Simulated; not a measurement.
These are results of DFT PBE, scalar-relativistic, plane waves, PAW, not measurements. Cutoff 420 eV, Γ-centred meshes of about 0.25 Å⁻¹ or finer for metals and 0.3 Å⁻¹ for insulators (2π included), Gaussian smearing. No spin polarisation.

#1 is a structure of ZrB2 on record, a cell as deposited in COD. #2 is the lowest cell that a search over 23 trial structures found, relaxed at this level.

#1.

```cif
data_structure
_symmetry_space_group_name_H-M 'P6/mmm'
_symmetry_Int_Tables_number 191
_cell_length_a 3.1650
_cell_length_b 3.1650
_cell_length_c 3.5200
_cell_angle_alpha 90.000
_cell_angle_beta 90.000
_cell_angle_gamma 120.000
_cell_volume 30.54
loop_
_atom_site_label
_atom_site_type_symbol
_atom_site_symmetry_multiplicity
_atom_site_Wyckoff_symbol
_atom_site_fract_x
_atom_site_fract_y
_atom_site_fract_z
_atom_site_occupancy
Zr1 Zr 1 a 0.00000 0.00000 0.00000 1
B1 B 2 d 0.33333 0.66667 0.50000 1
```

#2.

```cif
data_structure
_symmetry_space_group_name_H-M 'P6/mmm'
_symmetry_Int_Tables_number 191
_cell_length_a 3.1707
_cell_length_b 3.1707
_cell_length_c 3.5431
_cell_angle_alpha 90.000
_cell_angle_beta 90.000
_cell_angle_gamma 120.000
_cell_volume 30.85
loop_
_atom_site_label
_atom_site_type_symbol
_atom_site_symmetry_multiplicity
_atom_site_Wyckoff_symbol
_atom_site_fract_x
_atom_site_fract_y
_atom_site_fract_z
_atom_site_occupancy
Zr1 Zr 1 b 0.00000 0.00000 0.50000 1
B1 B 2 c 0.33333 0.66667 0.00000 1
```

**Question.** Relax #1 in the same way. Is it the structure of #2, and which is lower?

**Answer.** #1 relaxes into the same structure; its volume changes by 1.0 % to 10.28 Å³/atom. The two are level, and the search found it.

Some types were kept out of the candidates beforehand, so the set may lack a known form.

Of two of the runs behind this (PBE cell relaxation; inputs of 3 atoms), the shorter took 12 s of wall time and the longer 15 s, on one thread of Arm Neoverse V2. Launch command: `dft run input.yaml --threads 1 --pin off --max-ram 2560MiB --backend cpu --events-out ev --progress --plain --runs-dir out`. The hosts were shared, so the times are rough. The program was a development build.
